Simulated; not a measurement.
**InRh: what a set of calculations says**

Plane-wave DFT with scalar-relativistic PAW potentials. The crystal relaxes under PBE to Pm-3m with a = 3.237 Å, 16.96 Å³/atom. No spin polarisation.

```cif
data_structure
_symmetry_space_group_name_H-M 'Pm-3m'
_symmetry_Int_Tables_number 221
_cell_length_a 3.2370
_cell_length_b 3.2370
_cell_length_c 3.2370
_cell_angle_alpha 90.000
_cell_angle_beta 90.000
_cell_angle_gamma 90.000
_cell_volume 33.92
loop_
_atom_site_label
_atom_site_type_symbol
_atom_site_symmetry_multiplicity
_atom_site_Wyckoff_symbol
_atom_site_fract_x
_atom_site_fract_y
_atom_site_fract_z
_atom_site_occupancy
In1 In 1 b 0.50000 0.50000 0.50000 1
Rh1 Rh 1 a 0.00000 0.00000 0.00000 1
```

Each line comes from a run of its own, at the level named and at that level's relaxed cell.

- Compression. PBEsol: B0 = 175 GPa, B' = 5.1.
- Elasticity. LDA: B = 189, G = 39, E = 109 GPa, ν = 0.40 (Hill); the softest strain has 17 GPa, and in a metal so soft a constant, and with it G and E, hangs on mesh and smearing.
- Under pressure. PBE: at 60 GPa the volume is 79.8 % of its rest value, relaxed within the start's symmetry (group found there: Pm-3m).

All values are for 0 K without zero-point motion.

Cost: 16 of the runs behind this (inputs of 2 atoms) took 3.9 s to 1.7 min of wall time each (median 15 s), on one thread of Arm Neoverse V1 or Arm Neoverse V2 (where recorded). Some hosts were shared with other jobs. The program was a development build.
